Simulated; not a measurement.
A 4-atom cell of ZnSe started from a crystallographic database was relaxed with 4 functionals, cell and atoms free, the symmetry of the start kept (meshes: PBE 6×6×4, r2SCAN 6×6×4, PBEsol 6×6×4, LDA 6×6×4). Spin-unpolarised throughout; all numbers are computed.

The PBEsol result:
```cif
data_structure
_symmetry_space_group_name_H-M 'P6_3mc'
_symmetry_Int_Tables_number 186
_cell_length_a 3.9775
_cell_length_b 3.9775
_cell_length_c 6.5310
_cell_angle_alpha 90.000
_cell_angle_beta 90.000
_cell_angle_gamma 120.000
_cell_volume 89.48
loop_
_atom_site_label
_atom_site_type_symbol
_atom_site_symmetry_multiplicity
_atom_site_Wyckoff_symbol
_atom_site_fract_x
_atom_site_fract_y
_atom_site_fract_z
_atom_site_occupancy
Zn1 Zn 2 b 0.33333 0.66667 0.00551 1
Se1 Se 2 b 0.33333 0.66667 0.37949 1
```

The symmetry is P6_3mc (No. 186, hexagonal); a = 3.977 Å, c = 6.531 Å in the conventional setting, 22.37 Å³ an atom. Zn has 4 Se at 2.44 Å; Se has 4 Zn at 2.44 Å.

Question: Order the functionals by the relaxed volume, smallest first.
A. PBEsol
B. LDA
C. r2SCAN
D. PBE

Answer: B (21.59 Å³/atom), A (22.37 Å³/atom), C (22.75 Å³/atom), D (23.58 Å³/atom).

Question: How does the cell change with LDA?

Answer: a = 3.929 Å, c = 6.458 Å; the volume differs by -3.5 % from PBEsol's. Around Zn lie 4 Se at 2.41 Å; around Se lie 4 Zn at 2.41 Å.

Question: What lattice does PBE give?

Answer: a = 4.049 Å, c = 6.643 Å; the volume differs by +5.4 % from PBEsol's. Zn has 4 Se at 2.48–2.49 Å; Se has 4 Zn at 2.48–2.49 Å.

Question: Held at the r2SCAN cell, what mean stress do LDA and PBE find, and does its sign point to their own minimum?

Answer: Yes. LDA -3.34 GPa, and its relaxed volume is -5.1 % from r2SCAN's; PBE +2.16 GPa, and its relaxed volume is +3.6 % from r2SCAN's. Compression counts positive, so a positive stress asks for a larger cell.

Wall-clock times with 4 atoms in the input: LDA single point, 19 s; PBEsol relaxation, 23 s; PBE relaxation, 25 s; LDA relaxation, 27 s; PBE band structure, 27 s; r2SCAN relaxation, 57 s. They ran on 2 threads of Arm Neoverse N1. Launch command: `dft run input.yaml --threads 2 --pin off --max-ram 2211MiB --backend cpu --events-out ev --progress --plain --runs-dir out`. Each time covers all that its run computed. The hosts were shared, so the times are rough. The program was a development build.
